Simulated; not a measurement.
InP:

```
In P
1.0
     4.16811    0.00000    0.00000
    -2.08406    3.60969    0.00000
     0.00000    0.00000    6.83999
In P
2 2
Direct
  0.33333 0.66667 0.00020
  0.66667 0.33333 0.50020
  0.33333 0.66667 0.37480
  0.66667 0.33333 0.87480
```

Measurements of this composition are mostly on another form, of space group No. 216.

Base run:

```yaml
Program: an electronic-structure code
Functional: PBE
Potentials_or_basis: built-in PAW
Cutoff: "420 eV (not typed: the program's choice for these potentials)"
k_mesh: 7 × 7 × 4
Occupations: gaussian, width 0.011 eV
Spin: no spin polarisation
```

Its results: band gap on the k mesh 0.66 eV, direct.

Q: The run is repeated on the same cell with these changes: functional from PBE to LDA; occupations from gaussian, width 0.011 eV to fixed. What comes out?

A: Band gap on the k mesh 0.42 eV, direct.

Caveats: odd divisions of the mesh miss points on the zone boundary, where band edges often lie, so the gap on the mesh can be too wide; spin-orbit coupling is left out, which moves the levels of the heavy elements.

Time and hardware: of two timed runs behind this (inputs of 4 atoms), the shorter took 2.9 s of wall time and the longer 1.7 min, on 2 threads of Intel Xeon at 2.7 GHz. Of these: PBE single point, 2.9 s. The hosts were shared, so the times are rough. The program was a development build.
